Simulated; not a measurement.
# Co (P6_3/mmc): further runs

The runs below take Co through single point, with PBEsol.

Program: an electronic-structure code. These are calculated values, not measurements. Logs are shortened: lines on timing, memory, paths and dates and some standing lists are left out, and cuts for length are marked.

## 1. The structure

It takes space group P6_3/mmc (No. 194, hexagonal). The conventional cell has a = 2.472 Å, b = 2.472 Å, c = 4.021 Å, α = 90.00°, β = 90.00°, γ = 120.00°. Around Co (site symmetry -6m2) lie 12 Co at 2.47 Å.

## 2. Single point, PBEsol, collinear spin, ferromagnetic start

Contents of input.yaml:

```yaml
crystal:
  lattice:
    - [2.4719999032, 0.0, 0.0]
    - [-1.2359999516, 2.1408147143, 0.0]
    - [0.0, 0.0, 4.02114408]
  atoms:
    - { symbol: Co, position: [0.6666666667, 0.3333333333, 0.75], spin: 2.0 }
    - { symbol: Co, position: [0.3333333333, 0.6666666667, 0.25], spin: 2.0 }
kpoints:
  mp_grid: { grid: [12, 12, 7] }
scf:
  occupations: { method: fermi_dirac, width: 0.05 }
hamiltonian:
  xc: pbesol
  pseudopotentials: { kind: all_electron, lapw: { basis_error: 0.001 } }
magnetization:
  spin_polarized: true
output:
  forces: true
  stress: true
  eigenvalues: true
```

Potentials or basis: all-electron LAPW, scalar-relativistic.

Launch:

```sh
$ dft run input.yaml --threads 2 --pin off --max-ram 6144MiB --backend cpu --events-out ev --progress --plain --runs-dir out
```

The program printed:

```text
Warning: RAYON_NUM_THREADS=2 ignored (pool sized by the plan → 2); use --threads N
LAPW: plane waves up to 9.095 Å⁻¹, error target 1.0e-3 eV per atom; small_component_spin mean_spin; Co in spheres of 1.233 Å, 17 of its electrons in bands, Dirac shells [] (how accurate: hamiltonian.pseudopotentials.lapw.basis_error, Limitations)
Engine: dft, aarch64-unknown-linux-gnu
Pseudopotentials: kind: all_electron
Pseudopotential: Co, LAPW, valence charge 17, lapw/all_electron/scalar/gaussian/Co, Koelling and Harmon's equation, gaussian nucleus
Functional definition: PBEsol
  exchange = pbesol_x
  correlation = pbesol_c
Crystal: 2 atoms, lattice volume = 21.280 Å³
Basis set: ecut = 315.1384648011803 eV, 287 PW (Γ), exchange–correlation at level 2
Bands: 23, of which v1, the nominal top of the filled ones, is band 17 counted from 1 (16 counted from 0)
Symmetry: 24 space group operations
Space group: P63/mmc (ITA 194), of the structure as read, at distance tolerance 2.8e-5 Å
Magnetic group: BNS 194.263 (UNI 1493), of the structure as read, at distance tolerance 2.8e-5 Å
k-points: 76 of 1008
Non-local potential: Co, projectors of the file, none
Initial density: superposition of atomic densities (chi_scale 0.1, normalization cell)
Starting moments: Σ|m| = 4 μB on 2 of 2 sites
Initial wavefunctions: plane waves of lowest kinetic energy (no species holds an atomic orbital)
Functional: x = pbesol(κ = 0.804, μ = 0.12345679012345678), c = pbesol(β = 0.046)
iter 1 solved again at ethr=3.04e-5 eV; its pass at ethr=1.00e-1 eV (dr2=1.03e-2 eV) is discarded
SCF iter   1: F=—  HF=-75768.711379 eV  |F-HF|=—  |Δ(HF+E_count)|=         —  Δρ=1.85e-2 (↑1.85e-2 ↓1.85e-2)  dr2=1.04e-2  dr2_m=6.26e-2  M=3.244 μB ∫|m|=3.360 μB  β_m=0.30  ethr=3.04e-5  ⟨swp⟩=3.4  Hψ=27100  notcnv=0
Mixer restart at iter 1: flushing history
preconditioner: auto → none  [metal: Δε(μ)=0.004 eV  Ē_g=9.766 eV  σ=0.050 eV  W_gap=0.02  n_scr=8 (ndim 8)  ℏωp=34.2 eV  f_vac=0.000  D(μ)=1.94/eV (n_scr^D=22)  sad-step TF]
SCF iter   2: F=—  HF=-75768.777775 eV  |F-HF|=—  |Δ(HF+E_count)|=   6.64e-2  Δρ=1.33e-2 (↑1.30e-2 ↓1.33e-2)  dr2=6.34e-3  dr2_m=3.18e-2  M=3.233 μB ∫|m|=3.385 μB  β_m=0.43  ethr=3.04e-5  ⟨swp⟩=2.5  Hψ=9974  notcnv=0
SCF iter   3: F=—  HF=-75768.833120 eV  |F-HF|=—  |Δ(HF+E_count)|=   5.53e-2  Δρ=6.24e-3 (↑5.99e-3 ↓6.24e-3)  dr2=1.59e-3  dr2_m=6.57e-3  M=3.203 μB ∫|m|=3.414 μB  β_m=0.44  ethr=1.86e-5  ⟨swp⟩=3.0  Hψ=10917  notcnv=0
iter 4 solved again at ethr=3.02e-7 eV; its pass at ethr=4.67e-6 eV (dr2=1.03e-4 eV) is discarded
SCF iter   4: F=—  HF=-75768.853020 eV  |F-HF|=—  |Δ(HF+E_count)|=   1.99e-2  Δρ=1.48e-3 (↑1.14e-3 ↓1.48e-3)  dr2=1.02e-4  dr2_m=2.98e-4  M=3.193 μB ∫|m|=3.450 μB  β_m=0.72  ethr=3.02e-7  ⟨swp⟩=2.0  Hψ=17408  notcnv=0
SCF iter   5: F=—  HF=-75768.855560 eV  |F-HF|=—  |Δ(HF+E_count)|=   2.54e-3  Δρ=2.09e-4 (↑1.64e-4 ↓2.09e-4)  dr2=1.09e-6  dr2_m=6.28e-6  M=3.198 μB ∫|m|=3.482 μB  β_m=0.77  ethr=3.01e-7  ⟨swp⟩=3.0  Hψ=10974  notcnv=0
SCF iter   6: F=—  HF=-75768.855622 eV  |F-HF|=—  |Δ(HF+E_count)|=   6.18e-5  Δρ=2.54e-5 (↑2.54e-5 ↓1.96e-5)  dr2=1.06e-7  dr2_m=6.42e-8  M=3.198 μB ∫|m|=3.487 μB  β_m=0.83  ethr=3.21e-9  ⟨swp⟩=3.1  Hψ=11013  notcnv=0
SCF iter   7: F=—  HF=-75768.855622 eV  |F-HF|=—  |Δ(HF+E_count)|=   5.32e-7  Δρ=5.39e-6 (↑2.56e-6 ↓5.39e-6)  dr2=4.03e-9  dr2_m=2.22e-9  M=3.198 μB ∫|m|=3.487 μB  β_m=0.84  ethr=3.11e-10  ⟨swp⟩=2.9  Hψ=10114  notcnv=0
SCF iter   8: F=-75768.855622 eV  HF=-75768.855622 eV  |F-HF|=1.32e-9  |Δ(HF+E_count)|=   3.15e-8  Δρ=1.49e-6 (↑7.67e-7 ↓1.49e-6)  dr2=2.35e-10  dr2_m=1.92e-10  M=3.198 μB ∫|m|=3.487 μB  ethr=1.19e-11  ⟨swp⟩=3.0  Hψ=10484  notcnv=0
SCF 1 converged in 8 iterations: F = -75768.855622 eV  dr2 = 2.35e-10
SCF converged after 8 iterations
Magnetization: 3.1984 μB (18.5992 up, 15.4008 down)
Absolute magnetization: 3.4872 μB (∫|ρ↑−ρ↓|)
Spin contamination: 0.0486 ħ² per cell (⟨S²⟩ above its minimum at these occupations)
Per-site moments (μB) at R_I (Å): [(1.6475210694768325, 1.2328146238691469), (1.6475210694768325, 1.2328146238691469)]
Free energy (F): -75768.855622 eV
Harris-Foulkes:  -75768.855622 eV  (|F-HF|=1.32e-9)
Internal energy: -75768.839813 eV  (E = F + TS)
E sigma→0 (E₀):  -75768.847718 eV
Entropy (-TS):   -0.015809 eV (-7.905 meV/atom)
Fermi energy:    19.347736 eV
--- Per-component energies (eV) ---
  E_band       = -463.143181
  E_kinetic    = 76885.199940
  E_xc         = -3181.844523
  E_electrostatic = -149472.195230  (all electrons and nuclei)
  E_smearing   = -0.015809  (= −TS)
  E_closure    = 0.000000  (closes the sum)
  E_atoms      = -75750.878730  (free atoms, spherical and without spin; not in F)
  Σ components = -75768.855622   (vs F -75768.855622, Δ=0.00e0)
  Basis errors (estimates in eV, not in F): energy 2.2e-4 per atom: plane waves 2.1e-4 (1.1e-4 summed), levels above the bands 2.3e-87, relativity 1.8e-8, radial functions 7.2e-6, core shells 1.0e-9; eigenvalues (radial functions only) 9.9e-7; not estimated: angular momenta, meshes, grids; target (lapw.basis_error) 1.0e-3; muffin-tin radii Co 1.233 Å
--- Forces (eV/Å), atoms counted from 1 ---
  atom   1  Co    -0.00000000    -0.00000000     0.00000000
  atom   2  Co    -0.00000000     0.00000000     0.00000000
  max |Σ_I F_I| component: 2.31e-17 eV/Å
--- Stress (GPa, compression-positive) ---
       -4.903773       0.000000       0.000000
        0.000000      -4.903773       0.000000
        0.000000       0.000000      -7.718281
  P = ⅓ Tr σ = -5.8419 GPa (-58.419 kbar)
--- Band table (eV; the first three rows and the last of 152) ---
  k-point 0 ↑: bands = ["-76.4046", "-76.3432", "-39.9555", "-39.6480", "-39.6480", "-39.6039", "-39.5981", "-39.5981", "10.1651", "14.0469", "16.6782", "16.7373", "16.7373", "17.0585", "17.0585", "17.4482", "17.4482", "18.5772", "18.5772", "19.0435", "25.7233", "41.2829", "44.1190"]
  k-point 1 ↑: bands = ["-76.4016", "-76.3463", "-39.9384", "-39.6456", "-39.6456", "-39.6216", "-39.6006", "-39.6006", "10.3723", "13.9951", "16.6239", "16.6874", "16.6874", "17.0029", "17.0029", "17.5727", "17.5727", "18.3054", "18.5648", "18.5648", "26.8768", "41.1765", "42.9623"]
  k-point 2 ↑: bands = ["-76.3931", "-76.3548", "-39.8901", "-39.6709", "-39.6386", "-39.6386", "-39.6075", "-39.6075", "10.9741", "13.7101", "16.4870", "16.6269", "16.6269", "16.8699", "16.8699", "17.0931", "17.8410", "17.8410", "18.5044", "18.5044", "29.4475", "39.3987", "41.6041"]
  k-point 75 ↓: bands = ["-74.3031", "-74.3031", "-37.9186", "-37.9186", "-37.8567", "-37.8315", "-37.6915", "-37.6915", "16.6079", "16.6868", "16.7095", "16.7095", "17.5651", "17.5651", "19.0419", "19.3103", "20.4680", "20.4680", "25.7785", "25.7785", "26.9007", "28.1552", "29.8160"]
```

It took 13 s on 2 threads of Arm Neoverse V2, shared host; peak memory 0.51 GiB.

What came out:

| Property | Result |
| --- | --- |
| Free energy | -75768.8556 eV |
| Pressure | -5.8 GPa |
| Band gap on the k mesh | none (metal or under the smearing width) |
| Net moment | 3.20 μB per cell |
| Absolute moment | 3.49 μB per cell |
| Site moments | Co +1.65 μB |

Levels at points of the mesh, in eV from the Fermi level:
Spin up:
```
            k point  band 16  band 17  band 18  band 19  band 20  band 21  band 22  band 23
 (0.00, 0.00, 0.00)    -1.90    -1.90    -0.77    -0.77    -0.30     6.38    21.94    24.77
(0.00, -0.50, 0.00)    -0.61    -0.54    -0.46     1.33     3.37     9.67    10.33    12.77
```
Spin down:
| k point | band 13 | band 14 | band 15 | band 16 | band 17 | band 18 |
| --- | --- | --- | --- | --- | --- | --- |
| (0.00, 0.00, 0.00) | -0.99 | -0.62 | -0.62 | -0.29 | -0.15 | -0.15 |
| (0.00, -0.50, 0.00) | -1.13 | -1.10 | -0.66 | 1.26 | 1.36 | 1.42 |

## 3. Single point, PBEsol

Contents of input.yaml:

```yaml
crystal:
  lattice:
    - [2.4719999032, 0.0, 0.0]
    - [-1.2359999516, 2.1408147143, 0.0]
    - [0.0, 0.0, 4.02114408]
  atoms:
    - { symbol: Co, position: [0.6666666667, 0.3333333333, 0.75] }
    - { symbol: Co, position: [0.3333333333, 0.6666666667, 0.25] }
kpoints:
  mp_grid: { grid: [12, 12, 7] }
scf:
  occupations: { method: fermi_dirac, width: 0.05 }
hamiltonian:
  xc: pbesol
  pseudopotentials: { kind: all_electron, lapw: { basis_error: 0.001 } }
output:
  forces: true
  stress: true
  eigenvalues: true
```

Potentials or basis: all-electron LAPW, scalar-relativistic.

Launch:

```sh
$ dft run input.yaml --threads 2 --pin off --max-ram 6144MiB --backend cpu --events-out ev --progress --plain --runs-dir out
```

Wall time 5.2 s (2 threads of Arm Neoverse V2, shared host); peak memory 0.34 GiB.

Results (log left out):

| Property | Result |
| --- | --- |
| Free energy | -75768.4518 eV |
| Pressure | -17.5 GPa |
| Band gap on the k mesh | none (metal or under the smearing width) |

Stress tensor (GPa, compression positive):
```
-16.79   0.00   0.00
  0.00 -16.79   0.00
  0.00   0.00 -18.93
```

Levels at points of the mesh, in eV from the Fermi level:
```
            k point  band 14  band 15  band 16  band 17  band 18  band 19  band 20  band 21
 (0.00, 0.00, 0.00)    -1.50    -1.50    -1.08    -1.08    -0.26     0.10     0.10     6.87
(0.00, -0.50, 0.00)    -1.86    -1.48     0.26     0.34     0.42     1.89     3.84     9.91
```

Caveat: the run has no spin polarisation. Spin polarisation is off, so any magnetic state and its effect on volume and gap are missing.

## 4. Single point, PBEsol, collinear spin, antiferromagnetic start

Contents of input.yaml:

```yaml
crystal:
  lattice:
    - [2.4719999032, 0.0, 0.0]
    - [-1.2359999516, 2.1408147143, 0.0]
    - [0.0, 0.0, 4.02114408]
  atoms:
    - { symbol: Co, position: [0.6666666667, 0.3333333333, 0.75], spin: 2.0 }
    - { symbol: Co, position: [0.3333333333, 0.6666666667, 0.25], spin: -2.0 }
kpoints:
  mp_grid: { grid: [12, 12, 7] }
scf:
  occupations: { method: fermi_dirac, width: 0.05 }
hamiltonian:
  xc: pbesol
  pseudopotentials: { kind: all_electron, lapw: { basis_error: 0.001 } }
magnetization:
  spin_polarized: true
output:
  forces: true
  stress: true
  eigenvalues: true
```

Potentials or basis: all-electron LAPW, scalar-relativistic.

Launch:

```sh
$ dft run input.yaml --threads 2 --pin off --max-ram 6144MiB --backend cpu --events-out ev --progress --plain --runs-dir out
```

The program printed:

```text
Warning: RAYON_NUM_THREADS=2 ignored (pool sized by the plan → 2); use --threads N
LAPW: plane waves up to 9.095 Å⁻¹, error target 1.0e-3 eV per atom; small_component_spin mean_spin; Co in spheres of 1.233 Å, 17 of its electrons in bands, Dirac shells [] (how accurate: hamiltonian.pseudopotentials.lapw.basis_error, Limitations)
[... 6 set-up lines as earlier in the session ...]
Crystal: 2 atoms, lattice volume = 21.280 Å³
Basis set: ecut = 315.1384648011803 eV, 287 PW (Γ), exchange–correlation at level 2
Bands: 23, of which v1, the nominal top of the filled ones, is band 17 counted from 1 (16 counted from 0)
Symmetry: 12 space group operations
Space group: P-6m2 (ITA 187), of the structure as read, at distance tolerance 2.8e-5 Å
Magnetic group: BNS 194.267 (UNI 1497), of the structure as read, at distance tolerance 2.8e-5 Å
k-points: 76 of 1008 (time reversal used)
[... 2 set-up lines as earlier in the session ...]
Starting moments: Σ|m| = 4 μB on 2 of 2 sites
Starting magnetic order: antiferromagnet; an inversion exchanges its spin sublattices: spin-degenerate at every k-point
[... 38 lines left out ...]
Internal energy: -75768.839815 eV  (E = F + TS)
E sigma→0 (E₀):  -75768.847720 eV
Entropy (-TS):   -0.015810 eV (-7.905 meV/atom)
Fermi energy:    19.347739 eV
--- Per-component energies (eV) ---
  E_band       = -463.143873
  E_kinetic    = 76885.203177
  E_xc         = -3181.844823
  E_electrostatic = -149472.198169  (all electrons and nuclei)
  E_smearing   = -0.015810  (= −TS)
  E_closure    = 0.000000  (closes the sum)
  E_atoms      = -75750.878730  (free atoms, spherical and without spin; not in F)
  Σ components = -75768.855625   (vs F -75768.855625, Δ=0.00e0)
  Basis errors (estimates in eV, not in F): energy 2.2e-4 per atom: plane waves 2.1e-4 (1.1e-4 summed), levels above the bands 2.3e-87, relativity 1.8e-8, radial functions 4.8e-6, core shells 1.0e-9; eigenvalues (radial functions only) 9.9e-7; not estimated: angular momenta, meshes, grids; target (lapw.basis_error) 1.0e-3; muffin-tin radii Co 1.233 Å
--- Forces (eV/Å), atoms counted from 1 ---
  atom   1  Co     0.00000000    -0.00000000     0.00000000
  atom   2  Co     0.00000000     0.00000000     0.00000000
  max |Σ_I F_I| component: 0.00e0 eV/Å
--- Stress (GPa, compression-positive) ---
       -4.904072       0.000000       0.000000
        0.000000      -4.904072       0.000000
        0.000000       0.000000      -7.716710
  P = ⅓ Tr σ = -5.8416 GPa (-58.416 kbar)
--- Band table (eV; the first three rows and the last of 152) ---
  k-point 0 ↑: bands = ["-74.3836", "-74.3178", "-37.9992", "-37.6735", "-37.6735", "-37.6200", "-37.6200", "-37.6173", "10.2223", "14.9894", "18.2925", "18.3561", "18.3561", "18.7308", "18.7308", "19.0562", "19.1973", "19.1973", "20.4447", "20.4447", "26.7786", "41.1067", "44.3058"]
  k-point 1 ↑: bands = ["-74.3803", "-74.3210", "-37.9806", "-37.6709", "-37.6709", "-37.6365", "-37.6226", "-37.6226", "10.4305", "14.8296", "18.2230", "18.3042", "18.3042", "18.5790", "18.6674", "18.6674", "19.3332", "19.3332", "20.4332", "20.4332", "27.7799", "40.9645", "43.0856"]
  k-point 2 ↑: bands = ["-74.3712", "-74.3302", "-37.9283", "-37.6902", "-37.6635", "-37.6635", "-37.6301", "-37.6301", "11.0385", "14.2167", "17.8957", "18.0382", "18.2408", "18.2408", "18.5166", "18.5166", "19.6309", "19.6309", "20.3701", "20.3701", "30.1488", "39.5449", "41.5813"]
  k-point 75 ↓: bands = ["-76.3296", "-76.3296", "-39.8764", "-39.8764", "-39.8168", "-39.7937", "-39.6703", "-39.6703", "15.4120", "15.4120", "15.4436", "15.6056", "16.3456", "16.3456", "17.3810", "17.5856", "18.6253", "18.6253", "25.0740", "25.0740", "26.0834", "27.4168", "29.1255"]
```

Wall time 54 s (2 threads of Arm Neoverse V2, shared host); peak memory 0.48 GiB.

Results:

| Property | Result |
| --- | --- |
| Free energy | -75768.8556 eV |
| Pressure | -5.8 GPa |
| Band gap on the k mesh | none (metal or under the smearing width) |
| Net moment | -3.20 μB per cell |
| Absolute moment | 3.49 μB per cell |
| Site moments | Co -1.65 μB |

Stress tensor (GPa, compression positive):
```
-4.90  0.00  0.00
 0.00 -4.90  0.00
 0.00  0.00 -7.72
```

Caveat: the starting moments weren't kept.

## 5. Single point, PBEsol, collinear spin, ferrimagnetic start

Edit input.yaml of step 4 so:

```diff
@@ -7,3 +7,3 @@
     - { symbol: Co, position: [0.6666666667, 0.3333333333, 0.75], spin: 2.0 }
-    - { symbol: Co, position: [0.3333333333, 0.6666666667, 0.25], spin: -2.0 }
+    - { symbol: Co, position: [0.3333333333, 0.6666666667, 0.25], spin: -1.0 }
 kpoints:
```

Potentials or basis: all-electron LAPW, scalar-relativistic.

Launch:

```sh
$ dft run input.yaml --threads 2 --pin off --max-ram 6144MiB --backend cpu --events-out ev --progress --plain --runs-dir out
```

The program printed:

```text
Warning: RAYON_NUM_THREADS=2 ignored (pool sized by the plan → 2); use --threads N
LAPW: plane waves up to 9.095 Å⁻¹, error target 1.0e-3 eV per atom; small_component_spin mean_spin; Co in spheres of 1.233 Å, 17 of its electrons in bands, Dirac shells [] (how accurate: hamiltonian.pseudopotentials.lapw.basis_error, Limitations)
[... 6 set-up lines as earlier in the session ...]
Crystal: 2 atoms, lattice volume = 21.280 Å³
Basis set: ecut = 315.1384648011803 eV, 287 PW (Γ), exchange–correlation at level 2
Bands: 23, of which v1, the nominal top of the filled ones, is band 17 counted from 1 (16 counted from 0)
[... 2 set-up lines as earlier in the session ...]
Magnetic group: BNS 187.209 (UNI 1439), of the structure as read, at distance tolerance 2.8e-5 Å
k-points: 76 of 1008 (time reversal used)
[... 2 set-up lines as earlier in the session ...]
Starting moments: Σ|m| = 3 μB on 2 of 2 sites
[... 24 lines left out ...]
Per-site moments (μB) at R_I (Å): [(1.6475241307345936, 1.2328146238691469), (1.6475230870270412, 1.2328146238691469)]
Free energy (F): -75768.855622 eV
Harris-Foulkes:  -75768.855622 eV  (|F-HF|=7.28e-11)
Internal energy: -75768.839813 eV  (E = F + TS)
E sigma→0 (E₀):  -75768.847718 eV
Entropy (-TS):   -0.015809 eV (-7.905 meV/atom)
Fermi energy:    19.347725 eV
--- Per-component energies (eV) ---
  E_band       = -463.143598
  E_kinetic    = 76885.202135
  E_xc         = -3181.844717
  E_electrostatic = -149472.197231  (all electrons and nuclei)
  E_smearing   = -0.015809  (= −TS)
  E_closure    = 0.000000  (closes the sum)
  E_atoms      = -75750.878730  (free atoms, spherical and without spin; not in F)
  Σ components = -75768.855622   (vs F -75768.855622, Δ=0.00e0)
  Basis errors (estimates in eV, not in F): energy 2.2e-4 per atom: plane waves 2.1e-4 (1.1e-4 summed), levels above the bands 2.3e-87, relativity 1.8e-8, radial functions 7.2e-6, core shells 1.0e-9; eigenvalues (radial functions only) 9.9e-7; not estimated: angular momenta, meshes, grids; target (lapw.basis_error) 1.0e-3; muffin-tin radii Co 1.233 Å
--- Forces (eV/Å), atoms counted from 1 ---
  atom   1  Co     0.00000000    -0.00000000     0.00000000
  atom   2  Co     0.00000000     0.00000000     0.00000000
  max |Σ_I F_I| component: 1.85e-17 eV/Å
--- Stress (GPa, compression-positive) ---
       -4.903657       0.000000       0.000000
        0.000000      -4.903657       0.000000
        0.000000       0.000000      -7.717974
  P = ⅓ Tr σ = -5.8418 GPa (-58.418 kbar)
--- Band table (eV; the first three rows and the last of 152) ---
  k-point 0 ↑: bands = ["-76.4046", "-76.3432", "-39.9555", "-39.6481", "-39.6481", "-39.6039", "-39.5981", "-39.5981", "10.1651", "14.0469", "16.6783", "16.7373", "16.7373", "17.0584", "17.0584", "17.4482", "17.4482", "18.5772", "18.5772", "19.0435", "25.7233", "41.2829", "44.1190"]
  k-point 1 ↑: bands = ["-76.4016", "-76.3463", "-39.9383", "-39.6456", "-39.6456", "-39.6215", "-39.6006", "-39.6006", "10.3722", "13.9951", "16.6239", "16.6874", "16.6874", "17.0028", "17.0028", "17.5726", "17.5726", "18.3054", "18.5648", "18.5648", "26.8768", "41.1765", "42.9623"]
  k-point 2 ↑: bands = ["-76.3931", "-76.3548", "-39.8901", "-39.6709", "-39.6387", "-39.6387", "-39.6076", "-39.6076", "10.9741", "13.7101", "16.4871", "16.6269", "16.6269", "16.8699", "16.8699", "17.0931", "17.8410", "17.8410", "18.5044", "18.5044", "29.4475", "39.3987", "41.6041"]
  k-point 75 ↓: bands = ["-74.3031", "-74.3031", "-37.9186", "-37.9186", "-37.8568", "-37.8315", "-37.6915", "-37.6915", "16.6080", "16.6868", "16.7095", "16.7095", "17.5651", "17.5651", "19.0419", "19.3103", "20.4680", "20.4680", "25.7785", "25.7785", "26.9007", "28.1552", "29.8160"]
```

It took 29 s on 2 threads of Arm Neoverse V2, shared host; peak memory 0.5 GiB.

What came out:

| Quantity | Value |
| --- | --- |
| Free energy | -75768.8556 eV |
| Pressure | -5.8 GPa |
| Band gap on the k mesh | none (metal or under the smearing width) |
| Net moment | 3.20 μB per cell |
| Absolute moment | 3.49 μB per cell |
| Site moments | Co +1.65 μB |

Stress tensor (GPa, compression positive):
```
-4.90  0.00  0.00
 0.00 -4.90  0.00
 0.00  0.00 -7.72
```

Caveat: the starting moments weren't kept.

## 6. Overview

| spin | gap on the mesh (eV) | pressure (GPa) | moment (μB) |
| --- | --- | --- | --- |
| collinear, ferromagnetic start | none | -5.8 | 3.20 |
| off | none | -17.5 | - |
| collinear, antiferromagnetic start | none | -5.8 | 3.20 |
| collinear, ferrimagnetic start | none | -5.8 | 3.20 |

Alike in all rows: task single point; level PBEsol; potentials or basis all-electron LAPW, scalar-relativistic; cell as given; k mesh 12 × 12 × 7; cutoff (eV) 315; smearing fermi-dirac 0.05 eV; basis error allowed 0.001 eV/atom.

Every run on the cell as given and a fine mesh finds a metal.

Caveats: the starting moments weren't kept (some runs).

Compare energies only between runs with the same functional and basis.
